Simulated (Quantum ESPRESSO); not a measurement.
Runs of Quantum ESPRESSO 7.5 on TiSeS. The cell holds a slab with vacuum, 6 atoms: a = 3.488 Å, b = 3.488 Å, c = 24.102 Å, α = 90.00°, β = 90.00°, γ = 120.00°. 

| level | form of the LDA correlation | gap on the mesh (eV) | largest force (eV/Å) | work function (eV) |
| --- | --- | --- | --- | --- |
| WC | - | none | 0.23 | (d) |
| PBE | - | none | 0.32 | 5.41 |
| PBEsol | - | none | 0.23 | 5.44 |
| AM05 | - | none | (c) | (a) |
| BLYP | - | none | (b) | 5.17 |
| revPBE | - | none | 0.43 | 5.32 |
| RPBE | - | none | 0.47 | 5.32 |
| LDA | PZ81 | none | 0.31 | 5.61 |

Alike in all rows: task work function; potentials or basis SG15 PBE 1.2; no spin polarisation; cell as given; k mesh 9 × 9 × 1; cutoff (eV) 952; smearing fermi-dirac 0.05 eV.

Task: Estimate the missing entries.

Result: (a) 5.35; (b) 0.55; (c) 0.22; (d) 5.43.

Caveats: the potentials were made for another functional, which shifts forces and pressure (some runs).

A k mesh can miss the band edges, and the runs leave out spin-orbit coupling on Se.

A gap of «none» marks a metal or a gap under the smearing width.

Run times: 8 timed runs behind this took 6.1 to 7.9 min of wall time each (median 6.3 min), on 2 MPI ranks of Arm Neoverse V2. The hosts were shared, so the times are rough.
